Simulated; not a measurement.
# Ti2O (P-3m1): projected density of states with PBE+D3(BJ)

Aim: the projected density of states of Ti2O with PBE+D3(BJ).

All numbers are computed with an electronic-structure code; they aren't measurements. Logs are shortened: lines on timing, memory, paths and dates and some standing lists are left out, and cuts for length are marked.

## Step 1: The undisturbed crystal

It takes space group P-3m1 (No. 164, trigonal). Conventional cell: a = 2.919 Å, b = 2.919 Å, c = 4.713 Å, α = 90.00°, β = 90.00°, γ = 120.00°. Ti (site symmetry 3m) is surrounded by 3 O at 2.14 Å. Around O (site symmetry -3m) lie 6 Ti at 2.14 Å.

## Step 2: Projected density of states, PBE+D3(BJ) (atoms moved at random, drawn with an rms of 0.1 Å)

Input file input.yaml:

```yaml
crystal:
  lattice: { a: 2.9194, b: 2.9194, c: 4.713, alpha: 90.0, beta: 90.0, gamma: 120.0000000001 }
  atoms:
    - { symbol: Ti, position: [0.330681, 0.645055, 0.7246] }
    - { symbol: Ti, position: [0.679151, 0.350969, 0.270743] }
    - { symbol: O, position: [0.03253, -0.002359, -0.007204] }
kpoints:
  mp_grid: { grid: [10, 10, 6] }
  band_path:
    path:
      - [0.0, 0.0, 0.0]
      - [0.5, 0.0, 0.0]
      - [0.3333333333, 0.3333333333, 0.0]
      - [0.0, 0.0, 0.0]
      - [0.0, 0.0, 0.5]
      - [0.5, 0.0, 0.5]
      - [0.3333333333, 0.3333333333, 0.5]
      - [0.0, 0.0, 0.5]
    npoints: 6
scf:
  occupations: { method: methfessel_paxton, width: 0.15 }
hamiltonian:
  xc: pbe
  dispersion: d3bj
  pseudopotentials: { kind: all_electron, datasets: crystal }
output:
  forces: true
  stress: true
  eigenvalues: true
  fatbands: true
  dos: { projected: true, de: 0.1, e_range: [-10, 10] }
```

Potentials or basis: all-electron PAW datasets made for the crystal.

The run is started by

```
dft run input.yaml --threads 2 --pin off --max-ram 5120MiB --backend cpu --events-out ev --progress --plain --runs-dir out
```

Log:

```text
Warning: RAYON_NUM_THREADS=2 ignored (pool sized by the plan → 2); use --threads N
hamiltonian.pseudopotentials.datasets: crystal makes datasets for this crystal and solves the spheres of its atoms anew in each pass: cutoff 400.0 eV, the density's 1600.0 eV; for an error of 0.50 meV an atom under PBE, 1.5 meV for the cell; an energy difference from a run of another recipe may be off by several times the error for the cell, under r2SCAN by more, where some 0.1 meV an atom stays at smaller errors; O in spheres of 0.968 Å, 6 of its electrons in bands; Ti in spheres of 1.095 Å, 12 of its electrons in bands
band count auto-derived: 25 (N_el = 30.0; filled up to band 15; 19 by the electrons, moments and atoms)
Engine: dft, aarch64-unknown-linux-gnu
Pseudopotentials: kind: all_electron
Pseudopotential: Ti, paw, valence charge 12, recommended cutoff 400 eV (normal), crystal/all_electron/pbe/scalar/gaussian/Ti, Koelling and Harmon's equation, gaussian nucleus
Pseudopotential: O, paw, valence charge 6, recommended cutoff 400 eV (normal), crystal/all_electron/pbe/scalar/gaussian/O, Koelling and Harmon's equation, gaussian nucleus
Functional definition: PBE
  parameter kappa = 0.804
  parameter beta = 0.06672455060314922
  exchange = pbe_x(kappa = kappa, mu = beta*pi^2/3)
  correlation = pbe_c(beta = beta)
Crystal: 3 atoms, lattice volume = 34.787 Å³
Basis set: ecut = 400 eV, 615 PW (Γ), exchange–correlation on 40×40×64 points (8 copies of the dense FFT grid, shifted against one another)
Bands: 25, of which v1, the nominal top of the filled ones, is band 15 counted from 1 (14 counted from 0)
Symmetry: 1 space group operations
Space group: P1 (ITA 1), of the structure as read, at distance tolerance 3.3e-5 Å
k-points: 304 of 600 (time reversal used)
Non-local potential: Ti, projectors of the file, l = 0: 2, l = 1: 2, l = 2: 2
Non-local potential: O, projectors of the file, l = 0: 1, l = 1: 2
PAW form: soft (Blöchl's): semilocal exchange-correlation on the pseudo side does not see the compensation charge
PAW one-centre angular grid: Ti, 590 points (default); XC on its mesh's 1875 points in the sphere
PAW one-centre angular grid: O, 110 points (default); XC on its mesh's 1933 points in the sphere
Initial density: superposition of atomic densities (neutral atoms: chi_scale 0, normalization atom)
Initial wavefunctions: pseudopotential atomic-orbital guess
Functional: x = pbe(κ = 0.804, μ = 0.2195149727645171), c = pbe(β = 0.06672455060314922)
iter 1 solved again at ethr=1.86e-2 eV; its pass at ethr=1.00e-1 eV (dr2=5.59e0 eV) is discarded
SCF iter   1: F=—  HF=-48520.761808 eV  |F-HF|=—  |Δ(HF+E_count)|=         —  Δρ=1.29e-1  dr2=5.63e0  ethr=1.86e-2  ⟨swp⟩=2.0  Hψ=38479  notcnv=0
preconditioner: auto → none  [metal: Δε(μ)=0.016 eV  Ē_g=11.610 eV  σ=0.150 eV  W_gap=0.09  n_scr=8 (ndim 8)  ℏωp=23.6 eV  f_vac=0.000  D(μ)=0.68/eV (n_scr^D=2)  sad-step TF]
SCF iter   2: F=—  HF=-48519.534928 eV  |F-HF|=—  |Δ(HF+E_count)|=    1.23e0  S|Δr|=    0.00e0  Δρ=3.91e-2  dr2=7.39e-1  ethr=1.86e-2  ⟨swp⟩=2.9  Hψ=16183  notcnv=0
SCF iter   3: F=—  HF=-48519.419354 eV  |F-HF|=—  |Δ(HF+E_count)|=   1.16e-1  S|Δr|=    0.00e0  Δρ=2.59e-2  dr2=3.30e-1  ethr=2.46e-3  ⟨swp⟩=3.7  Hψ=19410  notcnv=0  defer=35
SCF iter   4: F=—  HF=-48519.367568 eV  |F-HF|=—  |Δ(HF+E_count)|=   5.18e-2  S|Δr|=    0.00e0  Δρ=1.80e-2  dr2=1.41e-1  ethr=1.10e-3  ⟨swp⟩=3.2  Hψ=20052  notcnv=0  defer=10
SCF iter   5: F=—  HF=-48519.528409 eV  |F-HF|=—  |Δ(HF+E_count)|=   1.61e-1  S|Δr|=    0.00e0  Δρ=5.56e-2  dr2=2.22e0  ethr=4.69e-4  ⟨swp⟩=3.1  Hψ=17799  notcnv=0  recentre
SCF iter   6: F=—  HF=-48519.360535 eV  |F-HF|=—  |Δ(HF+E_count)|=   1.68e-1  S|Δr|=    0.00e0  Δρ=5.69e-3  dr2=1.53e-2  ethr=4.69e-4  ⟨swp⟩=3.1  Hψ=17214  notcnv=0
iter 7 solved again at ethr=4.71e-6 eV; its pass at ethr=5.11e-5 eV (dr2=1.41e-3 eV) is discarded
SCF iter   7: F=—  HF=-48519.362380 eV  |F-HF|=—  |Δ(HF+E_count)|=   1.84e-3  S|Δr|=    0.00e0  Δρ=2.00e-3  dr2=1.40e-3  ethr=4.71e-6  ⟨swp⟩=2.0  Hψ=28156  notcnv=0
SCF iter   8: F=—  HF=-48519.362344 eV  |F-HF|=—  |Δ(HF+E_count)|=   3.64e-5  S|Δr|=    0.00e0  Δρ=6.71e-4  dr2=1.42e-4  ethr=4.67e-6  ⟨swp⟩=2.0  Hψ=12232  notcnv=0
SCF iter   9: F=—  HF=-48519.362326 eV  |F-HF|=—  |Δ(HF+E_count)|=   1.77e-5  S|Δr|=    0.00e0  Δρ=6.27e-5  dr2=4.54e-7  ethr=4.72e-7  ⟨swp⟩=2.6  Hψ=16157  notcnv=0
SCF iter  10: F=—  HF=-48519.362314 eV  |F-HF|=—  |Δ(HF+E_count)|=   1.19e-5  S|Δr|=    0.00e0  Δρ=4.36e-5  dr2=5.14e-7  ethr=1.51e-9  ⟨swp⟩=3.1  Hψ=16859  notcnv=0
SCF iter  11: F=-48519.362314 eV  HF=-48519.362314 eV  |F-HF|=5.66e-9  |Δ(HF+E_count)|=   4.32e-8  S|Δr|=    0.00e0  Δρ=7.59e-6  dr2=9.99e-9  ethr=1.51e-9  ⟨swp⟩=3.0  Hψ=12948  notcnv=0
SCF 1 converged in 11 iterations: F = -48519.362317 eV  dr2 = 9.99e-9
  Residual-converged pass: ⟨swp⟩=3.3  Hψ=16289  notcnv=0  max |occ|·‖R‖ = 6.4e-6 eV (tolerance 6.5e-6 eV)  dr2=1.02e-8  dr2_onsite=7.47e-9  max |Δocc| = 4.3e-9
NSCF: frozen V_eff on 43 k-points
SCF converged after 11 iterations
Stability not checked: this state was not tested for a lower state beside it, because cold or Methfessel-Paxton smearing, or corrected tetrahedra, fill the levels in a way that the test cannot read (fill_not_monotonic; see scf.lower_state_search)
Free energy (F): -48519.362317 eV
Harris-Foulkes:  -48519.362317 eV  (|F-HF|=5.66e-9)
Internal energy: -48519.361870 eV  (E = F + TS)
E sigma→0 (E₀):  -48519.362205 eV
Entropy (-TS):   -0.000447 eV (-0.149 meV/atom)
Past the cutoff: the bands carry plane waves up to 1.75 times it, of which those up to 1.5 times it add -0.000226 eV an atom, each by itself; the spheres take 0.000133 eV an atom off the energy for waves past 1.75 times it
By the cutoff:   a pressure is off by up to 0.006 GPa (1.2 times the spheres' own share and the shells' term, over an atom's volume, and 0.004 GPa: a bound that held against runs at twice the plane waves)
Past the cutoffs: a stress includes 0.0025 GPa for waves and charges beyond them, in addition to the slope of what the spheres take
In the spheres:  the bands' charges fall short by 7.1e-7 e at most (sound up to 1e-3)
Fermi energy:    16.549764 eV
--- Per-component energies (eV) ---
  E_band       = -223.596286
  E_kinetic    = 661.388802
  E_local      = -1584.195611  (includes V_loc(G=0)·N_el)
  E_nonlocal   = 40.509515
  E_hartree    = 755.757614
  E_xc         = -255.038531
  E_vxc        = -332.058123  (∫ρ·V_xc dr)
  E_paw        = -48814.104507  (= ΣΔE_a)
  E_vpaw       = -4038.217479  (= ΣTr[D̂ρ^β])
  E_ewald      = -2839.622700
  E_disp       = -1.514892  (pairwise vdW)
  E_smearing   = -0.000447  (= −TS)
  E_closure    = 3517.458441  (closes the sum)
  Σ components = -48519.362317   (vs F -48519.362317, Δ=0.00e0)
  The terms above E_closure are by the made datasets' own strengths, without shells solved beside the bands.
--- Forces (eV/Å), atoms counted from 1 ---
  atom   1  Ti     0.30306935     0.22678702     0.27020657
  atom   2  Ti     0.36728312    -0.21015021    -0.58368219
  atom   3  O     -0.67035129    -0.01663388     0.31350235
  max |Σ_I F_I| component: 2.67e-5 eV/Å
--- Stress (GPa, compression-positive) ---
        4.766599      -0.363174      -0.199321
       -0.363174       3.509988      -0.794879
       -0.199321      -0.794879       7.732430
  P = ⅓ Tr σ = 5.3363 GPa (53.363 kbar)
--- Band table (eV; the first three rows and the last of 304) ---
  k-point 0: bands = ["-40.5542", "-40.3877", "-17.2991", "-16.5356", "-16.5144", "-16.4400", "-16.4152", "-16.3958", "-4.6436", "8.8152", "10.4982", "10.6165", "12.8657", "16.1797", "16.7218", "17.1661", "17.2225", "17.5026", "17.6642", "17.7961", "18.0603", "20.6238"]
  k-point 1: bands = ["-40.5462", "-40.3959", "-17.2457", "-16.5305", "-16.5138", "-16.4811", "-16.4350", "-16.4010", "-4.6251", "8.6915", "10.4750", "10.6002", "13.1850", "15.8813", "16.8609", "17.0695", "17.2996", "17.5499", "17.6551", "18.1774", "18.3112", "20.3486"]
  k-point 2: bands = ["-40.5268", "-40.4158", "-17.1004", "-16.6422", "-16.5182", "-16.5064", "-16.4411", "-16.4132", "-4.5879", "8.4719", "10.4300", "10.5682", "13.9418", "15.4026", "16.7548", "16.8285", "17.6208", "18.0238", "18.1465", "18.5359", "18.6715", "19.6509"]
  k-point 303: bands = ["-40.3972", "-40.3776", "-17.2081", "-17.1536", "-16.6492", "-16.5946", "-16.5830", "-16.5363", "-4.1760", "8.1687", "9.4818", "10.1187", "14.9726", "15.2732", "15.9299", "16.1684", "17.5651", "19.5018", "19.6225", "19.7998", "19.8751", "21.0046"]
```

bands.tsv:

```text
# k_distance	band_0	band_1	band_2	band_3	band_4	band_5	band_6	band_7	band_8	band_9	band_10	band_11	band_12	band_13	band_14	band_15	band_16	band_17	band_18	band_19	band_20	band_21	band_22	band_23	band_24
[... 54 lines left out ...]
7.217048	-57.054667	-56.972936	-33.497779	-33.371425	-33.074856	-33.068842	-33.030951	-32.984298	-21.084855	-8.026714	-6.341957	-6.047757	-1.890704	-1.678841	-0.110321	0.314799	1.391625	1.593270	1.924941	2.088190	2.303990	2.674495	3.190552	3.911099	12.759669
7.456184	-57.063561	-56.978858	-33.503102	-33.345514	-33.060758	-33.053825	-32.993516	-32.970279	-21.119074	-8.177151	-6.141603	-5.997222	-1.900562	-1.655968	0.127894	0.171363	1.346857	1.876092	1.924046	2.217845	2.419307	2.517785	2.790222	3.133850	12.498906
```

dos.tsv:

```text
# E-E_F[eV]	g_bin_mean(E)[states/eV]	N(E)
# format = dft-dos/2
# fermi_ev = 16.549764
# fermi_mp_grid = 10 10 6
# fermi_mp_shift = 0 0 0
# levels_not_solved_further = solved_sites
# tetrahedron_fermi_ev = 16.609907
# levels_read_in_place: this table is built on the levels of the run's own state as they stand, and no solve holds the run's band table (levels_not_solved_further names the reason, in the words of bands.not_solved_further in the JSON report). Each level is converged only as far as the self-consistency loop (at a density that was read, or that a workflow's scf step handed on, the one solve at it), or a further solve at its close, took it, and the bands are not shown to hold every level, so a level may be missing and a value may be a higher level than its place says. The run's notice product_built_on_unsolved_table says the same. The notice band_table_not_solved_further in this run's record says why the table was not solved and what to do about it.
# g_bin_mean(E): the states in a bin one row spacing wide, centred on E, divided by that spacing. States that the method places at a single energy (under output.dos.method: tetrahedron, those of a tetrahedron whose four corners have one energy) are counted whole in the row whose bin holds that energy (on the edge of two bins, in the lower row). The sum of g_bin_mean over a run of rows, times the row spacing, is the number of states from half a spacing under the first of them to half a spacing over the last (a plain sum, not the trapezoid rule).
-10.000000	0.000000e0	1.800000e1
-9.900000	0.000000e0	1.800000e1
-9.800000	0.000000e0	1.800000e1
-9.700000	0.000000e0	1.800000e1
-9.600000	0.000000e0	1.800000e1
-9.500000	0.000000e0	1.800000e1
[... 193 lines left out ...]
9.900000	8.342939e-1	4.828609e1
10.000000	1.009757e0	4.838147e1
```

Wall time 2.7 min (2 threads of Arm Neoverse N1, shared host); peak memory 1.8 GiB.

Results:

| Quantity | Value |
| --- | --- |
| Free energy | -48519.3623 eV |
| Pressure | 5.3 GPa |
| Largest force | 0.740 eV/Å |
| Band gap along the path | none (metal or under the smearing width) |

Forces on the atoms (eV/Å):
```
Ti   0.303  0.227  0.270
Ti   0.367 -0.210 -0.584
O   -0.670 -0.017  0.314
```

Levels at the corners of the path, in eV from the Fermi level:
```tsv
point	band 13	band 14	band 15	band 16	band 17	band 18
Γ	-3.68	-0.37	0.17	0.62	0.67	0.95
M	-2.73	-1.32	-0.46	1.20	1.89	2.84
K	-1.91	-1.25	-1.19	1.52	1.66	2.25
Γ	-3.68	-0.37	0.17	0.62	0.67	0.95
A	-1.90	-1.66	0.13	0.17	1.35	1.88
L	-1.62	-1.28	-0.58	-0.39	1.03	2.94
H	-1.52	-0.85	-0.74	1.29	1.40	1.64
A	-1.90	-1.66	0.13	0.17	1.35	1.88
```

States per cell in windows of 1 eV (zero at the Fermi level; states under -8 eV left out):
| from (eV) | total | Ti1 d | Ti2 d | O3 p | Ti2 p | Ti1 p | O3 s |
| --- | --- | --- | --- | --- | --- | --- | --- |
| -8.0 | 2.77 | 0.11 | 0.10 | 1.71 | 0.03 | 0.03 | 0.00 |
| -7.0 | 2.63 | 0.13 | 0.12 | 1.82 | 0.02 | 0.02 | 0.00 |
| -6.0 | 0.07 | 0.00 | 0.00 | 0.05 | 0.00 | 0.00 | 0.00 |
| -5.0 | 0.00 | 0.00 | 0.00 | 0.00 | 0.00 | 0.00 | 0.00 |
| -4.0 | 0.04 | 0.00 | 0.00 | 0.00 | 0.00 | 0.00 | 0.00 |
| -3.0 | 1.15 | 0.17 | 0.18 | 0.04 | 0.02 | 0.02 | 0.01 |
| -2.0 | 2.73 | 0.64 | 0.65 | 0.07 | 0.05 | 0.05 | 0.00 |
| -1.0 | 1.98 | 0.53 | 0.54 | 0.08 | 0.03 | 0.03 | 0.00 |
| 0.0 | 1.70 | 0.60 | 0.61 | 0.06 | 0.00 | 0.00 | 0.00 |
| 1.0 | 4.00 | 1.47 | 1.52 | 0.19 | 0.01 | 0.01 | 0.01 |
| 2.0 | 4.34 | 1.74 | 1.77 | 0.16 | 0.01 | 0.01 | 0.04 |
| 3.0 | 3.96 | 1.66 | 1.60 | 0.16 | 0.01 | 0.01 | 0.05 |
| 4.0 | 1.22 | 0.45 | 0.41 | 0.11 | 0.01 | 0.01 | 0.02 |
| 5.0 | 0.73 | 0.17 | 0.16 | 0.06 | 0.02 | 0.02 | 0.02 |
| 6.0 | 0.65 | 0.12 | 0.12 | 0.06 | 0.03 | 0.02 | 0.02 |
| 7.0 | 0.82 | 0.14 | 0.13 | 0.09 | 0.03 | 0.04 | 0.02 |

Caveat: the program warned that the printed levels may be off, so bands, gaps and densities of states are rough; semilocal functionals often make such compounds metallic where correlation or magnetic order opens a gap, which also shifts bond lengths; pairwise dispersion overbinds metals, which lowers pressure and volume.
